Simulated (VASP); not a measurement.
# GaP (F-43m) in VASP: a series of runs

Runs on GaP. Level: PBE. Tasks: single point.

All numbers are computed with VASP 6.6.1; they aren't measurements. Logs are shortened: lines on timing, memory, paths and dates and some standing lists are left out, and cuts for length are marked.

## Step 1: The structure

Symmetry: F-43m, No. 216, cubic system. The conventional cell has a = 5.451 Å, b = 5.451 Å, c = 5.451 Å, α = 90.00°, β = 90.00°, γ = 90.00°. Ga (site symmetry -43m) is surrounded by 4 P at 2.36 Å. Around P (site symmetry -43m) lie 4 Ga at 2.36 Å.

## Step 2: Single point, PBE

File INCAR:

```
  PREC = Accurate
  ENCUT = 900
  EDIFF = 1E-7
  ISMEAR = 0
  SIGMA = 0.05
  LREAL = F
  LASPH = T
  NELM = 100
  ALGO = Normal
  ISIF = 2
  LWAVE = F
  LCHARG = F
  GGA = PE
  ADDGRID = F
```

File KPOINTS:

```
regular mesh
0
Gamma
  5 5 5
```

File POSCAR:

```
GaP
1.0
    0.0000000000      2.7252500000      2.7252500000
    2.7252500000      0.0000000000      2.7252500000
    2.7252500000      2.7252500000      0.0000000000
Ga P
1 1
Direct
    0.0157400000      0.0045280000      0.0066030000
    0.7279940000      0.7735060000      0.7539700000
```

Potentials or basis: VASP PAW PBE potentials, release 64 (Ga_h, P_h).

The run is started by

```
cat potpaw_PBE.64/Ga_h/POTCAR potpaw_PBE.64/P_h/POTCAR > POTCAR
mpirun -np 1 vasp_std > vasp.out
```

OUTCAR:

```text
PREC = Accurate
   ENCUT = 900
   EDIFF = 1E-7
   ISMEAR = 0
   LREAL = F
   LASPH = T
   NELM = 100
   ISIF = 2
   GGA = PE

 Found     63 irreducible k-points:

 Following reciprocal coordinates:
            Coordinates               Weight
  0.000000  0.000000  0.000000      1.000000
  0.200000  0.000000  0.000000      2.000000
  0.000000  0.200000  0.000000      2.000000
  0.000000  0.000000  0.200000      2.000000
  0.200000  0.200000  0.200000      2.000000
  0.400000  0.000000  0.000000      2.000000
   k-points           NKPTS =     63   k-points in BZ     NKDIM =     63   number of bands    NBANDS=     13
   number of dos      NEDOS =    301   number of ions     NIONS =      2
   total plane-waves  NPLWV =  64000
   dimension x,y,z NGX =    40 NGY =   40 NGZ =   40
   dimension x,y,z NGXF=    80 NGYF=   80 NGZF=   80
   ions per type =               1   1
   NGX,Y,Z   is equivalent  to a cutoff of  17.25, 17.25, 17.25 a.u.
   NGXF,Y,Z  is equivalent  to a cutoff of  34.51, 34.51, 34.51 a.u.
 SYSTEM =  unknown system
   PREC   = accura    normal or accurate (medium, high low for compatibility)
   ISTART =      0    job   : 0-new  1-cont  2-samecut
   ICHARG =      2    charge: 1-file 2-atom 10-const
   ISPIN  =      1    spin polarized calculation?
   LNONCOLLINEAR =      F non collinear calculations
   LSORBIT =      F    spin-orbit coupling
   LASPH  =      T    aspherical Exc in radial PAW
   ENCUT  =  900.0 eV  66.15 Ry    8.13 a.u.   9.43  9.43  9.43*2*pi/ulx,y,z
   NELM   =    100;   NELMIN=  2; NELMDL= -5     # of ELM steps
   EDIFF  = 0.1E-06   stopping-criterion for ELM
   LREAL  =      F    real-space projection
   EDIFFG = 0.1E-05   stopping-criterion for IOM
   NSW    =      0    number of steps for IOM
   IBRION =     -1    ionic relax: 0-MD 1-quasi-New 2-CG
   NFREE  =      0    steps in history (QN), initial steepest desc. (CG)
   ISIF   =      2    stress and relaxation
   ISYM   =      2    0-nonsym 1-usesym 2-fastsym
   POTIM  = 0.5000    time-step for ionic-motion
   TEBEG  =    0.0;   TEEND  =   0.0 temperature during run
   PSTRESS=    0.0 pullay stress
   NELECT =      18.0000    total number of electrons
   NUPDOWN=      -1.0000    fix difference up-down
   EMIN   =  10.00;   EMAX   =-10.00  energy-range for DOS
   EFERMI =   0.00;   METHOD = LEGACY
   ISMEAR =     0;   SIGMA  =   0.05  broadening in eV -4-tet -1-fermi 0-gaus
   EFERMI_NEDOS =   21; number of points for ismear=-14 and -15
   IALGO  =     38    algorithm
   IMIX   =      4    mixing-type and parameters
     AMIX     =   0.40;   BMIX     =  1.00
     AMIX_MAG =   1.60;   BMIX_MAG =  1.00
  volume/ion in A,a.u.               =      20.24       136.59
  Fermi-wavevector in a.u.,A,eV,Ry     =   1.249538  2.361284 21.243377  1.561344
  Thomas-Fermi vector in A             =   2.383574
   LORBIT       =      0    0 simple, 1 ext, 2 COOP (PROOUT), +10 PAW based schemes
   GGA     = PE    functional components
   LHFCALC =     F    Hartree Fock is set to
   AEXX    =    0.0000 exact exchange contribution
   IVDW    =     0    specifies the selected vdW correction
   LEPSILON=     F    determine dielectric tensor
   LRPA    =     F    only Hartree local field effects (RPA)
 non-spin polarized calculation
 Gauss-broadening in eV      SIGMA  =   0.05
  energy-cutoff  :      900.00
  volume of cell :       40.48
 maximum number of plane-waves:      2511
 NGX is ok and might be reduce to    40
   NGX = 19   NGY = 19   NGZ = 19

 number of electron      17.9999999 magnetization

 Free energy of the ion-electron system (eV)
  ---------------------------------------------------
  ext. energy  EPLUGINS =         0.00000000
  ---------------------------------------------------
  free energy    TOTEN  =        -8.98009807 eV

  energy without entropy =       -8.98009807  energy(sigma->0) =       -8.98009807

 E-fermi :   6.1912     XC(G=0):  -9.8173

 val. band max:        5.9241162172   @ k =   0.0000   0.0000   0.0000
 cond. band min:       7.1010741135   @ k =   0.4000   0.0000   0.4000
 fundamental gap:      1.1769578963
 Fermi energy:         6.1911938030

 k-point     1 :       0.0000    0.0000    0.0000
  band No.  band energies     occupation
      1      -8.9989      2.00000
      2      -8.9562      2.00000
      3      -8.9442      2.00000
      4      -8.8611      2.00000
      5      -8.8603      2.00000
      6      -6.8734      2.00000
      7       5.1638      2.00000
      8       5.7373      2.00000
      9       5.9241      2.00000
     10       7.4436      0.00000
     11       9.3388      0.00000
     12       9.4079      0.00000
     13       9.8060      0.00000

 k-point     2 :       0.2000    0.0000    0.0000
  band No.  band energies     occupation
      1      -9.0217      2.00000
      2      -8.9418      2.00000
      3      -8.9322      2.00000
      4      -8.8617      2.00000
      5      -8.8609      2.00000
      6      -6.3577      2.00000
      7       2.2929      2.00000
      8       5.1395      2.00000
      9       5.3557      2.00000
     10       8.1527      0.00000
     11      10.1475      0.00000
     12      10.3427      0.00000
     13      11.1225      0.00000

 k-point     3 :       0.0000    0.2000    0.0000
  band No.  band energies     occupation
      1      -9.0106      2.00000
      2      -8.9581      2.00000
      3      -8.9415      2.00000
      4      -8.8604      2.00000
      5      -8.8595      2.00000
      6      -6.3778      2.00000
      7       2.7697      2.00000
      8       4.7783      2.00000
      9       5.3644      2.00000
     10       7.8251      0.00000
     11       9.8765      0.00000
     12      10.4676      0.00000
     13      11.2071      0.00000

 k-point     4 :       0.0000    0.0000    0.2000
  band No.  band energies     occupation
      1      -9.0115      2.00000
      2      -8.9577      2.00000
      3      -8.9358      2.00000
      4      -8.8611      2.00000
      5      -8.8594      2.00000
      6      -6.3703      2.00000
      7       2.5777      2.00000
      8       4.8512      2.00000
      9       5.4437      2.00000
     10       7.9424      0.00000
     11       9.8989      0.00000
     12      10.4910      0.00000
     13      11.1924      0.00000

 k-point     5 :       0.2000    0.2000    0.2000
  band No.  band energies     occupation
      1      -9.0105      2.00000
      2      -8.9580      2.00000
      3      -8.9422      2.00000
      4      -8.8603      2.00000
      5      -8.8595      2.00000
      6      -6.3787      2.00000
      7       2.7909      2.00000
      8       4.7792      2.00000
      9       5.3467      2.00000
     10       7.8119      0.00000
     11       9.8800      0.00000
     12      10.4564      0.00000
     13      11.2107      0.00000

 k-point     6 :       0.4000    0.0000    0.0000
  band No.  band energies     occupation
      1      -9.0556      2.00000
      2      -8.9244      2.00000
      3      -8.9187      2.00000
      4      -8.8570      2.00000
      5      -8.8556      2.00000
      6      -5.0548      2.00000
      7      -0.8350      2.00000
      8       4.5100      2.00000
      9       4.7528      2.00000
     10       7.6068      0.00000
     11      10.3727      0.00000
     12      10.7378      0.00000
     13      13.8619      0.00000

 [... further k-points ...]
[... 5 lines left out ...]
  --------------------------------------------------------------------------------------
  -------------------------------------------------------------------------------------
  Total        0.8635623      0.7496588      0.8557975     -0.5241717      0.4885821     -0.9207414
  in kB       34.1786726     29.6705231     33.8713536    -20.7460336     19.3374439    -36.4417505
  external PRESSURE =      32.5735164 kB  Pullay stress =       0.0000000 kB

 VOLUME and BASIS-vectors are now :
 -----------------------------------------------------------------------------
  energy-cutoff  :      900.00
  volume of cell :       40.48
      direct lattice vectors                 reciprocal lattice vectors
     0.000000000  2.725250000  2.725250000    -0.183469406  0.183469406  0.183469406
     2.725250000  0.000000000  2.725250000     0.183469406 -0.183469406  0.183469406
     2.725250000  2.725250000  0.000000000     0.183469406  0.183469406 -0.183469406

 POSITION                                       TOTAL-FORCE (eV/Angst)
 -----------------------------------------------------------------------------------
      0.03033      0.06089      0.05524         0.639417     -1.184932     -0.684587
      4.16275      4.03872      4.09196        -0.639417      1.184932      0.684587
 -----------------------------------------------------------------------------------
    total drift:                                0.000005     -0.000149     -0.000625

  FREE ENERGIE OF THE ION-ELECTRON SYSTEM (eV)
  ---------------------------------------------------
  free  energy   TOTEN  =        -8.9800980668 eV

  energy  without entropy=       -8.9800980668  energy(sigma->0) =       -8.98009807
```

Wall time 47 s (1 thread of Intel Xeon Platinum 8488C (Sapphire Rapids), shared host); peak memory 0.28 GiB.

The run converged, but some of its settings lie outside the range that counts as converged, so its numbers aren't taken as properties of the crystal.

Results:

| Property | Result |
| --- | --- |
| Free energy | -8.9801 eV |
| Pressure | 3.3 GPa |
| Largest force | 1.510 eV/Å |
| Band gap on the k mesh | 1.18 eV, indirect (least direct gap 1.52 eV) |

Caveat: an odd mesh through Γ misses points on the zone boundary, where band edges often lie.

## Step 3: Single point, PBE

INCAR, as its differences from that of step 2:

```diff
@@ -1,3 +1,3 @@
   PREC = Accurate
-  ENCUT = 900
+  ENCUT = 500
   EDIFF = 1E-7
```

File KPOINTS:

```
regular mesh
0
Gamma
  7 7 7
```

File POSCAR:

```
GaP
1.0
    0.0000000000      2.7252500000      2.7252500000
    2.7252500000      0.0000000000      2.7252500000
    2.7252500000      2.7252500000      0.0000000000
Ga P
1 1
Direct
    0.0000000000      0.0000000000      0.0000000000
    0.7500000000      0.7500000000      0.7500000000
```

Potentials or basis: VASP PAW PBE potentials, release 64 (Ga_h, P_h).

The run is started by

```
cat potpaw_PBE.64/Ga_h/POTCAR potpaw_PBE.64/P_h/POTCAR > POTCAR
mpirun -np 1 vasp_std > vasp.out
```

Run time: 6.9 s. Hardware: 1 thread of Intel Xeon Platinum 8488C (Sapphire Rapids), shared host; peak memory 0.15 GiB.

These settings aren't checked as converged: the numbers below hold their error.

Results:

* Free energy: -9.1114 eV
* Pressure: 2.2 GPa
* Band gap on the k mesh: 1.59 eV, indirect (least direct gap 1.82 eV)

Caveat: the cutoff is under 1.25 times the usual one of these potentials, so pressure, stress and relaxed cells hold a basis-set (Pulay) error; an odd mesh through Γ misses points on the zone boundary, where band edges often lie.

## Step 4: Single point, PBE

INCAR is that of step 3.

KPOINTS is that of step 3.

File POSCAR:

```
GaP
1.0
    0.0000000000      2.7252500000      2.7252500000
    2.7252500000      0.0000000000      2.7252500000
    2.7252500000      2.7252500000      0.0000000000
Ga P
1 1
Direct
    0.0157400000      0.0045280000      0.0066030000
    0.7279940000      0.7735060000      0.7539700000
```

The run is started by

```
cat potpaw_PBE.64/Ga_h/POTCAR potpaw_PBE.64/P_h/POTCAR > POTCAR
mpirun -np 1 vasp_std > vasp.out
```

Run time: 39 s. Hardware: 1 thread of Intel Xeon Platinum 8488C (Sapphire Rapids), shared host; peak memory 0.22 GiB.

These settings aren't checked as converged: the numbers below hold their error.

Results:

```
Free energy            : -9.0191 eV
Pressure               : 2.8 GPa
Largest force          : 1.505 eV/Å
Band gap on the k mesh : 1.15 eV, indirect (least direct gap 1.52 eV)
```

Caveat: the cutoff is under 1.25 times the usual one of these potentials, so pressure, stress and relaxed cells hold a basis-set (Pulay) error; an odd mesh through Γ misses points on the zone boundary, where band edges often lie.

## Step 5: Single point, PBE

INCAR, as its differences from that of step 4:

```diff
@@ -1,3 +1,3 @@
   PREC = Accurate
-  ENCUT = 500
+  ENCUT = 1100
   EDIFF = 1E-7
```

File KPOINTS:

```
regular mesh
0
Gamma
  5 5 5
```

File POSCAR:

```
GaP
1.0
    0.0000000000      2.7252500000      2.7252500000
    2.7252500000      0.0000000000      2.7252500000
    2.7252500000      2.7252500000      0.0000000000
Ga P
1 1
Direct
    0.0000000000      0.0000000000      0.0000000000
    0.7500000000      0.7500000000      0.7500000000
```

The run is started by

```
cat potpaw_PBE.64/Ga_h/POTCAR potpaw_PBE.64/P_h/POTCAR > POTCAR
mpirun -np 1 vasp_std > vasp.out
```

Wall time 14 s (1 thread of Intel Xeon Platinum 8488C (Sapphire Rapids), shared host); peak memory 0.24 GiB.

The run converged, but some of its settings lie outside the range that counts as converged, so its numbers aren't taken as properties of the crystal.

Results:

```yaml
Free_energy: -9.0732 eV
Pressure: 2.6 GPa
Band_gap_on_the_k_mesh: 1.60 eV, indirect (least direct gap 1.82 eV)
```

Caveat: an odd mesh through Γ misses points on the zone boundary, where band edges often lie.

## Step 6: Single point, PBE

INCAR is that of step 5.

KPOINTS is that of step 5.

File POSCAR:

```
GaP
1.0
    0.0000000000      2.7252500000      2.7252500000
    2.7252500000      0.0000000000      2.7252500000
    2.7252500000      2.7252500000      0.0000000000
Ga P
1 1
Direct
    0.0157400000      0.0045280000      0.0066030000
    0.7279940000      0.7735060000      0.7539700000
```

Potentials or basis: VASP PAW PBE potentials, release 64 (Ga_h, P_h).

The run is started by

```
cat potpaw_PBE.64/Ga_h/POTCAR potpaw_PBE.64/P_h/POTCAR > POTCAR
mpirun -np 1 vasp_std > vasp.out
```

OUTCAR:

```text
PREC = Accurate
   ENCUT = 1100
   EDIFF = 1E-7
   ISMEAR = 0
   LREAL = F
   LASPH = T
   NELM = 100
   ISIF = 2
   GGA = PE

 Found     63 irreducible k-points:

 Following reciprocal coordinates:
            Coordinates               Weight
  0.000000  0.000000  0.000000      1.000000
  0.200000  0.000000  0.000000      2.000000
  0.000000  0.200000  0.000000      2.000000
  0.000000  0.000000  0.200000      2.000000
  0.200000  0.200000  0.200000      2.000000
[... 172 lines left out ...]
 [... further k-points ...]

------------------------ aborting loop because EDIFF is reached ----------------------------------------

  FORCE on cell =-STRESS in cart. coord.  units (eV):
  Direction    XX          YY          ZZ          XY          YZ          ZX
  --------------------------------------------------------------------------------------
  -------------------------------------------------------------------------------------
  Total        0.8786602      0.7648415      0.8711189     -0.5240945      0.4886758     -0.9206166
  in kB       34.7762294     30.2714354     34.4777545    -20.7429798     19.3411522    -36.4368114
  external PRESSURE =      33.1751398 kB  Pullay stress =       0.0000000 kB

 VOLUME and BASIS-vectors are now :
 -----------------------------------------------------------------------------
  energy-cutoff  :     1100.00
  volume of cell :       40.48
      direct lattice vectors                 reciprocal lattice vectors
     0.000000000  2.725250000  2.725250000    -0.183469406  0.183469406  0.183469406
     2.725250000  0.000000000  2.725250000     0.183469406 -0.183469406  0.183469406
     2.725250000  2.725250000  0.000000000     0.183469406  0.183469406 -0.183469406

 POSITION                                       TOTAL-FORCE (eV/Angst)
 -----------------------------------------------------------------------------------
      0.03033      0.06089      0.05524         0.639312     -1.185000     -0.684641
      4.16275      4.03872      4.09196        -0.639312      1.185000      0.684641
 -----------------------------------------------------------------------------------
    total drift:                               -0.000129     -0.000290     -0.000798

  FREE ENERGIE OF THE ION-ELECTRON SYSTEM (eV)
  ---------------------------------------------------
  free  energy   TOTEN  =        -8.9804351938 eV

  energy  without entropy=       -8.9804351938  energy(sigma->0) =       -8.98043519
```

OSZICAR:

```text
N       E                     dE             d eps       ncg     rms          rms(c)
DAV:   1     0.139199257081E+03    0.13920E+03   -0.13890E+04  1638   0.277E+03
DAV:   2     0.280585775581E+00   -0.13892E+03   -0.13440E+03  1673   0.473E+02
DAV:   3    -0.900956241065E+01   -0.92901E+01   -0.90696E+01  2098   0.116E+02
DAV:   4    -0.926247428991E+01   -0.25291E+00   -0.25273E+00  2114   0.193E+01
DAV:   5    -0.927424843870E+01   -0.11774E-01   -0.11774E-01  2442   0.388E+00    0.305E+00
DAV:   6    -0.900881268409E+01    0.26544E+00   -0.55677E-01  2130   0.175E+01    0.161E+00
DAV:   7    -0.897946506092E+01    0.29348E-01   -0.13129E-01  1948   0.303E+00    0.668E-01
DAV:   8    -0.897955507116E+01   -0.90010E-04   -0.95440E-03  1903   0.122E+00    0.198E-01
DAV:   9    -0.898025620456E+01   -0.70113E-03   -0.15424E-03  2200   0.607E-01    0.794E-02
DAV:  10    -0.898040244026E+01   -0.14624E-03   -0.13760E-04  1883   0.152E-01    0.238E-02
DAV:  11    -0.898043416248E+01   -0.31722E-04   -0.48792E-05  1928   0.700E-02    0.619E-03
DAV:  12    -0.898043522872E+01   -0.10662E-05   -0.22944E-06  2306   0.164E-02    0.211E-03
DAV:  13    -0.898043519384E+01    0.34882E-07   -0.39364E-07  1908   0.880E-03
   1 F= -.89804352E+01 E0= -.89804352E+01  d E =-.952112E-16
```

It took 62 s on 1 thread of Intel Xeon Platinum 8488C (Sapphire Rapids), shared host; peak memory 0.32 GiB.

The run converged, but some of its settings lie outside the range that counts as converged, so its numbers aren't taken as properties of the crystal.

What came out:

| Item | Value |
| --- | --- |
| Free energy | -8.9804 eV |
| Pressure | 3.3 GPa |
| Largest force | 1.511 eV/Å |
| Band gap on the k mesh | 1.18 eV, indirect (least direct gap 1.52 eV) |

Caveat: an odd mesh through Γ misses points on the zone boundary, where band edges often lie.

## Step 7: For comparison

An earlier run on the cell as given: functional PBE; potentials or basis VASP PAW PBE potentials, release 64 (Ga_d, P); cutoff 520 eV; k mesh 8 × 8 × 8; occupations fermi-dirac, width 0.05 eV; no spin polarisation.

* Pressure: 2.5 GPa
* Band gap on the k mesh: 1.64 eV, indirect (least direct gap 1.83 eV)
